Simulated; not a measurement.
Runs of the program on Al2Ru. The structure is tetragonal, space group I4/mmm (No. 139). Conventional cell: a = 3.121 Å, b = 3.121 Å, c = 8.444 Å, α = 90.00°, β = 90.00°, γ = 90.00°. Ru (site symmetry 4/mmm) is surrounded by 10 Al at 2.58 to 2.88 Å. Around Al (site symmetry 4mm) lie 5 Ru at 2.58 to 2.88 Å and 5 Al at 2.69 Å. The cell comes from a database or a generator and needn't be the stable form of this composition.

```csv
task,level,potentials or basis,spin,k mesh,cutoff (eV),basis error allowed,pressure (GPa),V0 of scaled cells (Å³/atom),B0 (GPa),largest force (eV/Å)
single point,PBEsol,"all-electron LAPW, scalar-relativistic",off,12 × 12 × 12,242,0.001 eV/atom,-0.5,-,-,0.05
band structure,LDA,"all-electron LAPW, scalar-relativistic",off,12 × 12 × 12,223,0.002 eV/atom,-4.6,-,-,0.13
equation of state,r2SCAN,"all-electron LAPW, scalar-relativistic",off,12 × 12 × 12,-,0.002 eV/atom,-,13.72,(b),-
equation of state,PBEsol,"all-electron LAPW, scalar-relativistic",off,12 × 12 × 12,-,0.001 eV/atom,-,13.67,182,-
band structure,r2SCAN,"all-electron LAPW, scalar-relativistic",off,12 × 12 × 12,223,0.002 eV/atom,0.2,-,-,0.02
equation of state,LDA,"all-electron LAPW, scalar-relativistic",off,12 × 12 × 12,-,0.002 eV/atom,-,(a),192,-
band structure,PBEsol,"all-electron LAPW, scalar-relativistic",off,12 × 12 × 12,223,0.002 eV/atom,-0.5,-,-,0.05
band structure,PBEsol,"all-electron LAPW, relativistic spinors","SOC, no magnetisation",9 × 9 × 9,223,0.002 eV/atom,-0.5,-,-,0.05
```

Alike in all rows: cell as given; smearing fermi-dirac 0.05 eV.

Estimate the missing entries.

(a) 13.36; (b) 187.

Caveats: the cell was scaled at fixed shape and fractional positions, which overstates the stiffness of a crystal with free parameters, most of all of layers and chains (some runs); the k mesh is thin for a metal, which can move the energy by tens of meV per atom (some runs).

Not every run made on this cell is shown here.

Cost: 8 timed runs behind this (inputs of 3 atoms) needed 22 s to 2.4 min of wall time each (median 76 s), on 2 threads of AMD EPYC 7R43 (Zen 3) or Arm Neoverse V2. Of these: PBEsol single point, 22 s; LDA band structure, 27 s; r2SCAN band structure, 31 s; PBEsol band structure with spin-orbit coupling, 2 min; r2SCAN equation of state, 2.4 min; PBEsol equation of state, 2.4 min. Each time covers all that its run computed. The hosts were shared with other jobs. The program was a development build.
